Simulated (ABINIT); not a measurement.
TePd:

```
Te Pd
1.0
     4.15210    0.00000    0.00000
    -2.07605    3.59582    0.00000
     0.00000    0.00000    5.67190
Te Pd
2 2
Direct
  0.66667 0.33333 0.75000
  0.33333 0.66667 0.25000
  0.00000 0.00000 0.50000
  0.00000 0.00000 0.00000
```

Base run:

| Quantity | Value |
| --- | --- |
| Program | ABINIT 10.8.3 (patched build) |
| Functional | LDA |
| Potentials or basis | PseudoDojo NC SR LDA v0.4 stringent |
| Cutoff | 1061 eV |
| k mesh | 5 × 5 × 4 |
| Occupations | fermi-dirac, width 0.05 eV |
| Spin | no spin polarisation |

Its results: band gap on the k mesh none (metal or under the smearing width); pressure -16.8 GPa.

Task: The run is repeated on the same cell with these changes: functional from LDA to PBEsol; potentials or basis from PseudoDojo NC SR LDA v0.4 stringent to PseudoDojo NC SR PBEsol v0.4.1 standard; cutoff from 1061 eV to 1007 eV; valence electrons from 84 to 68. What comes out?

Result: Band gap on the k mesh none (metal or under the smearing width); pressure -1.0 GPa.

Caveats: so large a pressure means that the cell lies far from this level's equilibrium, or that cutoff or potentials fall short (some runs).

Wall time of the runs with 4 atoms in the input: PBEsol single point, 46 s on 4 MPI ranks; LDA single point, 3.9 min on one thread. They ran on Arm Neoverse V1. Launch command of the longer: `abinit run.abi > log 2>&1`. Each time covers all that its run computed. The hosts were shared, so the times are rough.
